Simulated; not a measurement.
The system is ReSe2.

```
Re Se
1.0
     6.60650    0.00000    0.00000
    -3.25054    5.88107    0.00000
    -1.73319   -1.20207    6.38798
Re Se
4 8
Direct
  0.25260 0.69730 0.50570
  0.74740 0.30270 0.49430
  0.69620 0.69800 0.50630
  0.30380 0.30200 0.49370
  0.01070 0.87790 0.29110
  0.98930 0.12210 0.70890
  0.01700 0.63800 0.77800
  0.98300 0.36200 0.22200
  0.51250 0.64000 0.77720
  0.48750 0.36000 0.22280
  0.51070 0.87790 0.29110
  0.48930 0.12210 0.70890
```

Base run:

| Item | Value |
| --- | --- |
| Program | unnamed code |
| Functional | revPBE |
| Potentials or basis | built-in PAW |
| Cutoff | 420 eV (not typed: the program's choice for these potentials) |
| k mesh | 5 × 5 × 4 |
| Occupations | fermi-dirac, width 0.05 eV |
| Spin | no spin polarisation |

Its results: band gap on the k mesh 0.73 eV, indirect (least direct gap 0.90 eV); pressure 9.1 GPa; largest force 3.033 eV/Å.

Task: The run is repeated on the same cell with these changes: functional from revPBE to BLYP. What comes out?

Result: Band gap on the k mesh 0.74 eV, indirect (least direct gap 0.89 eV); pressure 14.3 GPa; largest force 3.488 eV/Å.

Caveats: spin-orbit coupling is left out, which moves the levels of the heavy elements; the PAW data sets come from PBE, with cores solved anew for the run's functional, which leaves a small shift of forces and pressure; forces of over 1 eV/Å show positions far from the minimum, so gaps and moduli don't describe the material at rest.

Wall time of the runs with 12 atoms in the input: revPBE band structure, 65 s; BLYP band structure, 86 s. They ran on 4 threads of Intel Xeon at 2.5 GHz (Skylake/Cascade Lake). Launch command: `dft run input.yaml --threads 4 --pin off --max-ram 11264MiB --backend cpu --events-out ev --progress --plain --runs-dir out`. Each time covers all that its run computed. The hosts were shared, and the program was a development build.
